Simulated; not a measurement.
A relaxation computed with an electronic-structure code, from input to last step.

```yaml
crystal:
  lattice:
    - [4.5484769843, 4.5484769843, -4.5484769843]
    - [-4.5484769843, -4.5484769843, -4.5484769843]
    - [-4.5484769843, 4.5484769843, 4.5484769843]
  atoms:
    - { symbol: "Y", position: [0.25, 0.0, 0.75] }
    - { symbol: Ga, position: [0.5, 0.75, 0.75] }
    - { symbol: Ga, position: [0.75, 0.5, 0.75] }
    - { symbol: Ga, position: [0.75, 0.0, 0.25] }
    - { symbol: Ga, position: [0.0, 1.0, 0.0] }
    - { symbol: Ga, position: [0.25, 0.75, 0.0] }
    - { symbol: Ga, position: [0.5, 0.5, 0.0] }
    - { symbol: Ga, position: [0.75, 0.25, 0.0] }
    - { symbol: Ga, position: [0.0, 0.25, 0.75] }
    - { symbol: Ga, position: [0.5, 0.0, 0.5] }
    - { symbol: Ga, position: [0.75, 0.75, 0.5] }
    - { symbol: Ga, position: [0.0, 0.75, 0.25] }
    - { symbol: Ga, position: [0.25, 0.5, 0.25] }
    - { symbol: Ga, position: [0.5, 0.25, 0.25] }
    - { symbol: Ga, position: [0.0, 0.5, 0.5] }
    - { symbol: Ga, position: [0.25, 0.25, 0.5] }
    - { symbol: "N", position: [0.25, 0.0, 0.0] }
    - { symbol: "N", position: [0.5, 0.75, 0.0] }
    - { symbol: "N", position: [0.75, 0.5, 0.0] }
    - { symbol: "N", position: [0.75, 0.0, 0.5] }
    - { symbol: "N", position: [0.0, 0.0, 0.25] }
    - { symbol: "N", position: [0.25, 0.75, 0.25] }
    - { symbol: "N", position: [0.5, 0.5, 0.25] }
    - { symbol: "N", position: [0.75, 0.25, 0.25] }
    - { symbol: "N", position: [0.0, 0.25, 0.0] }
    - { symbol: "N", position: [0.5, 0.0, 0.75] }
    - { symbol: "N", position: [0.75, 0.75, 0.75] }
    - { symbol: "N", position: [0.0, 0.75, 0.5] }
    - { symbol: "N", position: [0.25, 0.5, 0.5] }
    - { symbol: "N", position: [0.5, 0.25, 0.5] }
    - { symbol: "N", position: [0.0, 0.5, 0.75] }
    - { symbol: "N", position: [0.25, 0.25, 0.75] }
  host:
    lattice:
      - [0.0, 2.2742384922, 2.2742384922]
      - [2.2742384922, 0.0, 2.2742384922]
      - [2.2742384922, 2.2742384922, 0.0]
    atoms:
      - { symbol: Ga, position: [0.0, 0.0, 0.0] }
      - { symbol: "N", position: [0.75, 0.75, 0.75] }
basis:
  ecutwfc: 420
  xc_grid: 2
kpoints:
  mp_grid: { grid: [2, 2, 2], shift: [0.0, 0.0, 0.0] }
hamiltonian:
  xc: pbe
scf:
  occupations: { method: gaussian, width: 0.01 }
output:
  forces: true
  stress: false
  eigenvalues: true
  charged_corrections:
    defect_position: [0.25, 0.0, 0.75]
    epsilon: [[10.9988, 0.0, 0.0], [0.0, 10.9988, 0.0], [0.0, 0.0, 10.9988]]
  write_density: true
  write_potential: true
  elf: true
  volumetric_format: npy
relax:
  adjacent_minimum: "off"
  f_tol: 0.025
  max_steps: 45
```

```bash
dft run input.yaml --threads 4 --pin off --max-ram 8192MiB --backend cpu --events-out ev --progress --plain --runs-dir out
```

Theory: DFT PBE, scalar-relativistic, plane waves, PAW.

The cell holds a point defect: Y on a Ga site (a), neutral.

Of 4 frames 4 are shown, positions in Å and forces in eV/Å; the SCF threshold varies from step to step.

```xyz
32
Lattice="4.5485 4.5485 -4.5485 -4.5485 -4.5485 -4.5485 -4.5485 4.5485 4.5485" Properties=species:S:1:pos:R:3:forces:R:3 pbc="T T T" step=1 free_energy_over_end_meV_per_atom=67.04
Y    -2.2742    4.5485    2.2742    0.0000    0.0000    0.0000
Ga   -4.5485    2.2742   -2.2742    0.1450    0.1450   -0.1764
Ga   -2.2742    4.5485   -2.2742    0.0000    0.0000    0.0000
Ga    2.2742    4.5485   -2.2742    0.0000    0.0000    0.0000
Ga   -4.5485   -4.5485   -4.5485   -0.1450    0.1764    0.1450
Ga   -2.2742   -2.2742   -4.5485   -0.1764    0.1450    0.1450
Ga    0.0000    0.0000   -4.5485   -0.1450   -0.1764   -0.1450
Ga    2.2742    2.2742   -4.5485    0.1764    0.1450   -0.1450
Ga   -4.5485    2.2742    2.2742   -0.1450   -0.1450   -0.1764
Ga    0.0000    4.5485    0.0000    0.1450    0.1764   -0.1450
Ga   -2.2742    2.2742   -4.5485    0.1764   -0.1450    0.1450
Ga   -4.5485   -2.2742   -2.2742    0.1450   -0.1450    0.1764
Ga   -2.2742    0.0000   -2.2742    0.0000    0.0000    0.0000
Ga    0.0000    2.2742   -2.2742   -0.1450    0.1450    0.1764
Ga   -4.5485    0.0000    0.0000    0.1450   -0.1764    0.1450
Ga   -2.2742    2.2742    0.0000   -0.1764   -0.1450   -0.1450
N     1.1371    1.1371   -1.1371   -3.1598    3.1598    3.1598
N    -1.1371   -1.1371   -5.6856   -0.0606    0.0032   -0.0606
N     1.1371    1.1371   -5.6856    0.0606   -0.0606   -0.0032
N     1.1371    5.6856   -1.1371    0.0606   -0.0032   -0.0606
N    -1.1371    1.1371    1.1371   -0.0606   -0.0032    0.0606
N    -3.4114   -1.1371   -3.4114    0.0032    0.0606    0.0606
N    -1.1371    1.1371   -3.4114   -0.0032   -0.0606    0.0606
N     1.1371    3.4114   -3.4114    0.0606    0.0032    0.0606
N    -1.1371   -1.1371   -1.1371   -0.0032    0.0606   -0.0606
N    -1.1371    5.6856    1.1371    3.1598    3.1598   -3.1598
N    -3.4114    3.4114   -3.4114    0.0606    0.0606    0.0032
N    -5.6856   -1.1371   -1.1371    3.1598   -3.1598    3.1598
N    -3.4114    1.1371   -1.1371    0.0032   -0.0606   -0.0606
N    -1.1371    3.4114   -1.1371   -0.0606    0.0606   -0.0032
N    -5.6856    1.1371    1.1371   -0.0606   -0.0606    0.0032
N    -3.4114    3.4114    1.1371   -3.1598   -3.1598   -3.1598
32
Lattice="4.5485 4.5485 -4.5485 -4.5485 -4.5485 -4.5485 -4.5485 4.5485 4.5485" Properties=species:S:1:pos:R:3:forces:R:3 pbc="T T T" step=2 free_energy_over_end_meV_per_atom=2.02
Y    -2.2742    4.5485    2.2742    0.0000    0.0000    0.0000
Ga   -4.5094    2.3133   -2.2853   -0.1978   -0.1978   -0.1738
Ga   -2.2742    4.5485   -2.2742    0.0000    0.0000    0.0000
Ga    2.2742    4.5485   -2.2742    0.0000    0.0000    0.0000
Ga   -4.5876   -4.5374   -4.5094    0.1978    0.1738   -0.1978
Ga   -2.2853   -2.2351   -4.5094   -0.1738   -0.1978   -0.1978
Ga   -0.0391   -0.0111   -4.5876    0.1978   -0.1738    0.1978
Ga    2.2853    2.3133   -4.5876    0.1738   -0.1978    0.1978
Ga   -4.5876    2.2351    2.2632    0.1978    0.1978   -0.1738
Ga    0.0391    4.5596   -0.0391   -0.1978    0.1738    0.1978
Ga   -2.2632    2.2351   -4.5094    0.1738    0.1978   -0.1978
Ga   -4.5094   -2.3133   -2.2632   -0.1978    0.1978    0.1738
Ga   -2.2742    0.0000   -2.2742    0.0000    0.0000    0.0000
Ga   -0.0391    2.3133   -2.2632    0.1978   -0.1978    0.1738
Ga   -4.5094   -0.0111    0.0391   -0.1978   -0.1738   -0.1978
Ga   -2.2853    2.2351   -0.0391   -0.1738    0.1978    0.1978
N     1.0321    1.2422   -1.0321   -0.4071    0.4071    0.4071
N    -1.1574   -1.1530   -5.7058   -0.0146    0.1735   -0.0146
N     1.1574    1.1169   -5.6697    0.0146   -0.0146   -0.1735
N     1.1574    5.7014   -1.1574    0.0146   -0.1735   -0.0146
N    -1.1574    1.1530    1.1574   -0.0146   -0.1735    0.0146
N    -3.4272   -1.1169   -3.3911    0.1735    0.0146    0.0146
N    -1.1213    1.1169   -3.3911   -0.1735   -0.0146    0.0146
N     1.1574    3.3955   -3.3911    0.0146    0.1735    0.0146
N    -1.1213   -1.1169   -1.1574   -0.1735    0.0146   -0.0146
N    -1.0321    5.7906    1.0321    0.4071    0.4071   -0.4071
N    -3.3911    3.4316   -3.4272    0.0146    0.0146    0.1735
N    -5.5806   -1.2422   -1.0321    0.4071   -0.4071    0.4071
N    -3.4272    1.1169   -1.1574    0.1735   -0.0146   -0.0146
N    -1.1574    3.4316   -1.1213   -0.0146    0.0146   -0.1735
N    -5.7058    1.1169    1.1213   -0.0146   -0.0146    0.1735
N    -3.5164    3.3063    1.0321   -0.4071   -0.4071   -0.4071
32
Lattice="4.5485 4.5485 -4.5485 -4.5485 -4.5485 -4.5485 -4.5485 4.5485 4.5485" Properties=species:S:1:pos:R:3:forces:R:3 pbc="T T T" step=3 free_energy_over_end_meV_per_atom=0.15
Y    -2.2742    4.5485    2.2742    0.0000    0.0000    0.0000
Ga   -4.5128    2.3099   -2.2853   -0.0693   -0.0693   -0.0735
Ga   -2.2742    4.5485   -2.2742    0.0000    0.0000    0.0000
Ga    2.2742    4.5485   -2.2742    0.0000    0.0000    0.0000
Ga   -4.5841   -4.5374   -4.5128    0.0693    0.0735   -0.0693
Ga   -2.2853   -2.2386   -4.5128   -0.0735   -0.0693   -0.0693
Ga   -0.0357   -0.0111   -4.5841    0.0693   -0.0735    0.0693
Ga    2.2853    2.3099   -4.5841    0.0735   -0.0693    0.0693
Ga   -4.5841    2.2386    2.2632    0.0693    0.0693   -0.0735
Ga    0.0357    4.5596   -0.0357   -0.0693    0.0735    0.0693
Ga   -2.2632    2.2386   -4.5128    0.0735    0.0693   -0.0693
Ga   -4.5128   -2.3099   -2.2632   -0.0693    0.0693    0.0735
Ga   -2.2742    0.0000   -2.2742    0.0000    0.0000    0.0000
Ga   -0.0357    2.3099   -2.2632    0.0693   -0.0693    0.0735
Ga   -4.5128   -0.0111    0.0357   -0.0693   -0.0735   -0.0693
Ga   -2.2853    2.2386   -0.0357   -0.0735    0.0693    0.0693
N     1.0162    1.2581   -1.0162   -0.0343    0.0343    0.0343
N    -1.1568   -1.1467   -5.7053   -0.0305    0.0333   -0.0305
N     1.1568    1.1174   -5.6760    0.0305   -0.0305   -0.0333
N     1.1568    5.6951   -1.1568    0.0305   -0.0333   -0.0305
N    -1.1568    1.1467    1.1568   -0.0305   -0.0333    0.0305
N    -3.4209   -1.1174   -3.3916    0.0333    0.0305    0.0305
N    -1.1276    1.1174   -3.3916   -0.0333   -0.0305    0.0305
N     1.1568    3.4018   -3.3916    0.0305    0.0333    0.0305
N    -1.1276   -1.1174   -1.1568   -0.0333    0.0305   -0.0305
N    -1.0162    5.8065    1.0162    0.0343    0.0343   -0.0343
N    -3.3916    3.4311   -3.4209    0.0305    0.0305    0.0333
N    -5.5646   -1.2581   -1.0162    0.0343   -0.0343    0.0343
N    -3.4209    1.1174   -1.1568    0.0333   -0.0305   -0.0305
N    -1.1568    3.4311   -1.1276   -0.0305    0.0305   -0.0333
N    -5.7053    1.1174    1.1276   -0.0305   -0.0305    0.0333
N    -3.5323    3.2904    1.0162   -0.0343   -0.0343   -0.0343
32
Lattice="4.5485 4.5485 -4.5485 -4.5485 -4.5485 -4.5485 -4.5485 4.5485 4.5485" Properties=species:S:1:pos:R:3:forces:R:3 pbc="T T T" step=4 free_energy_over_end_meV_per_atom=0.00
Y    -2.2742    4.5485    2.2742    0.0000    0.0000    0.0000
Ga   -4.5151    2.3076   -2.2893   -0.0013   -0.0013   -0.0118
Ga   -2.2742    4.5485   -2.2742    0.0000    0.0000    0.0000
Ga    2.2742    4.5485   -2.2742    0.0000    0.0000    0.0000
Ga   -4.5818   -4.5334   -4.5151    0.0013    0.0118   -0.0013
Ga   -2.2893   -2.2409   -4.5151   -0.0118   -0.0013   -0.0013
Ga   -0.0334   -0.0151   -4.5818    0.0013   -0.0118    0.0013
Ga    2.2893    2.3076   -4.5818    0.0118   -0.0013    0.0013
Ga   -4.5818    2.2409    2.2592    0.0013    0.0013   -0.0118
Ga    0.0334    4.5635   -0.0334   -0.0013    0.0118    0.0013
Ga   -2.2592    2.2409   -4.5151    0.0118    0.0013   -0.0013
Ga   -4.5151   -2.3076   -2.2592   -0.0013    0.0013    0.0118
Ga   -2.2742    0.0000   -2.2742    0.0000    0.0000    0.0000
Ga   -0.0334    2.3076   -2.2592    0.0013   -0.0013    0.0118
Ga   -4.5151   -0.0151    0.0334   -0.0013   -0.0118   -0.0013
Ga   -2.2893    2.2409   -0.0334   -0.0118    0.0013    0.0013
N     1.0153    1.2589   -1.0153    0.0027   -0.0027   -0.0027
N    -1.1585   -1.1470   -5.7069   -0.0006    0.0043   -0.0006
N     1.1585    1.1158   -5.6757    0.0006   -0.0006   -0.0043
N     1.1585    5.6955   -1.1585    0.0006   -0.0043   -0.0006
N    -1.1585    1.1470    1.1585   -0.0006   -0.0043    0.0006
N    -3.4213   -1.1158   -3.3900    0.0043    0.0006    0.0006
N    -1.1272    1.1158   -3.3900   -0.0043   -0.0006    0.0006
N     1.1585    3.4014   -3.3900    0.0006    0.0043    0.0006
N    -1.1272   -1.1158   -1.1585   -0.0043    0.0006   -0.0006
N    -1.0153    5.8074    1.0153   -0.0027   -0.0027    0.0027
N    -3.3900    3.4327   -3.4213    0.0006    0.0006    0.0043
N    -5.5638   -1.2589   -1.0153   -0.0027    0.0027   -0.0027
N    -3.4213    1.1158   -1.1585    0.0043   -0.0006   -0.0006
N    -1.1585    3.4327   -1.1272   -0.0006    0.0006   -0.0043
N    -5.7069    1.1158    1.1272   -0.0006   -0.0006    0.0043
N    -3.5332    3.2895    1.0153    0.0027    0.0027    0.0027
```

Time: 20 s on 4 threads of Arm Neoverse V1 (shared host), peak memory 1.2 GiB.